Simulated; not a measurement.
Gd (Im-3m), DFT, PBE, all-electron LAPW, Dirac equation with spin-orbit coupling.

Command: `dft run input.yaml --threads 2 --pin off --max-ram 5120MiB --backend cpu --events-out ev --progress --plain --runs-dir out`

```yaml
crystal:
  lattice:
    - [-2.025, 2.025, 2.025]
    - [2.025, -2.025, 2.025]
    - [2.025, 2.025, -2.025]
  atoms:
    - { symbol: Gd, position: [0.0, 0.0, 0.0], spin: 7.4, spin_axis: [1.0, 0.0, 0.0] }
magnetization:
  noncollinear: true
  spin_orbit: true
  spin_spiral: { q: [0.0, 0.0, 0.4166666667] }
kpoints:
  mp_grid: { grid: [12, 12, 12], shift: [0.0, 0.0, 0.5] }
scf:
  occupations: { method: fermi_dirac, width: 0.03 }
  max_iter: 100
hamiltonian:
  xc: pbe
  pseudopotentials: { kind: all_electron, lapw: { basis_error: 0.001 } }
output:
  eigenvalues: false
```

Output:

```
Error: magnetization.spin_spiral with magnetization.spin_orbit: true — spin–orbit coupling ties the spin to the crystal's axes, so that no translation beside a turn of the spin leaves the Hamiltonian invariant and a spiral has no cell of its own; drop magnetization.spin_orbit, or run a supercell in which the spiral closes
```

What is wrong with this input?

The generalised Bloch theorem holds only without spin–orbit coupling.

The run behind this lasted 0.03 s of wall time on 2 threads of Intel Xeon 6975P-C (Granite Rapids). The host was shared, so the time is rough. The program was a development build.
